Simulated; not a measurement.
A relaxed cell of GeS is given with its symmetry left out. It was relaxed at this level from a cell as deposited in COD.

Theory: DFT PBE, scalar-relativistic, plane waves, PAW. Cutoff 420 eV, Γ-centred mesh, Gaussian smearing, no spin polarisation.

```cif
data_structure
_symmetry_space_group_name_H-M 'P 1'
_symmetry_Int_Tables_number 1
_cell_length_a 10.7740
_cell_length_b 3.6678
_cell_length_c 4.4513
_cell_angle_alpha 90.000
_cell_angle_beta 90.000
_cell_angle_gamma 90.000
_cell_volume 175.90
loop_
_atom_site_label
_atom_site_type_symbol
_atom_site_fract_x
_atom_site_fract_y
_atom_site_fract_z
_atom_site_occupancy
Ge1 Ge 0.12578 0.25000 0.63485 1
Ge2 Ge 0.87422 0.75000 0.36515 1
Ge3 Ge 0.37422 0.75000 0.13485 1
Ge4 Ge 0.62578 0.25000 0.86515 1
S1 S 0.84710 0.25000 0.00281 1
S2 S 0.15290 0.75000 0.99719 1
S3 S 0.65290 0.75000 0.50281 1
S4 S 0.34710 0.25000 0.49719 1
```

Energies over the elements count from the elements' standard structures at the same level, with no fitted energy shifts.

Problem. What space group does it have?

Solution. Pnma (No. 62), the GeS type. Conventional cell: a = 10.774 Å, b = 3.668 Å, c = 4.451 Å. Ge is surrounded by 3 S at 2.46 Å; S has 3 Ge at 2.46 Å.

Problem. What is its formation energy per atom?

Solution. −0.271 eV/atom. Whether it is stable depends on the other phases of the system, which aren't compared here.

Problem. Is it a metal?

Solution. No, the gap on the 4×8×6 mesh is 1.24 eV.

The last run used a 4×8×6 mesh (in the run's order of axes) for its 8-atom cell and Gaussian smearing of 0.02 eV. Weakly bound directions are ill-defined at this level, which has no dispersion term. Kohn–Sham gaps at this level usually fall short of measured ones. The reference form of S is held partly by dispersion forces, which this level lacks. A later test with randomly moved atoms came back to the same energy, though modes that don't fit the test's cell weren't probed.

Wall time of the runs with 8 atoms in the input, where recorded: PBE single point, 2.8 s; PBE cell relaxation (2 runs), 17 to 66 s each. They ran on one thread of AMD EPYC 9R45 (Zen 5). Launch command: `dft run input.yaml --threads 1 --pin off --max-ram 2560MiB --backend cpu --events-out ev --progress --plain --runs-dir out`. This isn't a like-for-like benchmark. The hosts were shared, so the times are rough. The program was a development build.
